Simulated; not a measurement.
Fe2Ge: the effect of fixed moment

Crystal: Fe2Ge.

```
Ge Fe
1.0
     4.16363    0.00000    0.00000
    -2.08182    3.60581    0.00000
     0.00000    0.00000    2.62647
Ge Fe
1 2
Direct
  0.00000 0.00000 0.00000
  0.33333 0.66667 0.50000
  0.66667 0.33333 0.50000
```

The cell comes from a database or a generator and needn't be the stable form of this composition.

Alike in all runs:

- Program: an electronic-structure code
- Task: single point
- Functional: PBEsol
- Potentials or basis: built-in PAW
- Cutoff: 420 eV (not typed: the program's choice for these potentials)
- k mesh: 6 × 6 × 8
- Occupations: fermi-dirac, width 0.05 eV

| fixed moment | spin | starting moments | energy over the lowest run (meV/atom) | pressure (GPa) |
| --- | --- | --- | --- | --- |
| 0 | collinear spin, program default start | - | ? | ? |
| 1.5 | collinear spin, ferromagnetic start | [0.0, 0.75, 0.75] μB | 147.2 | -22.4 |
| 3 | collinear spin, ferromagnetic start | [0.0, 1.5, 1.5] μB | 73.0 | -17.7 |
| 4.5 | collinear spin, ferromagnetic start | [0.0, 2.25, 2.25] μB | 0.0 | -10.3 |
| 6 | collinear spin, ferromagnetic start | [0.0, 3.0, 3.0] μB | 60.5 | 0.3 |
| 7.5 | collinear spin, ferromagnetic start | [0.0, 3.75, 3.75] μB | 671.9 | 17.0 |
| 9 | collinear spin, ferromagnetic start | [0.0, 4.5, 4.5] μB | 1742.1 | 36.0 |
| 12 | collinear spin, ferromagnetic start | [0.0, 6.0, 6.0] μB | 5087.8 | 82.1 |

What does the run with fixed moment 0 give?

Energy over the lowest run 195.4 meV/atom; pressure -24.0 GPa.

Worked out: A parabola through the other rows of the energy over the lowest run, of slope -663 meV/atom per unit of fixed moment there, extrapolates to 1138.3 meV/atom, against the run's 195.4. A parabola through the other rows of the pressure, of slope -0.481 GPa per unit of fixed moment there, extrapolates to -23.6 GPa, against the run's -24.0.

Caveats: the total moment is fixed, so each spin has its own Fermi level; the PAW data sets come from PBE, with cores solved anew for the run's functional, which leaves a small shift of forces and pressure; the thresholds are loose for stress; the pressure on the cell as given is tens of GPa (some runs).

Time and hardware: 8 timed runs behind this (PBEsol single point; inputs of 3 atoms) took 3.7 to 9.7 s of wall time each (median 7.4 s), on 2 threads of Intel Xeon at 2.5 GHz (Skylake/Cascade Lake). Launch command: `dft run input.yaml --threads 2 --pin off --max-ram 5632MiB --backend cpu --events-out ev --progress --plain --runs-dir out`. The hosts were shared, so the times are rough. The program was a development build.
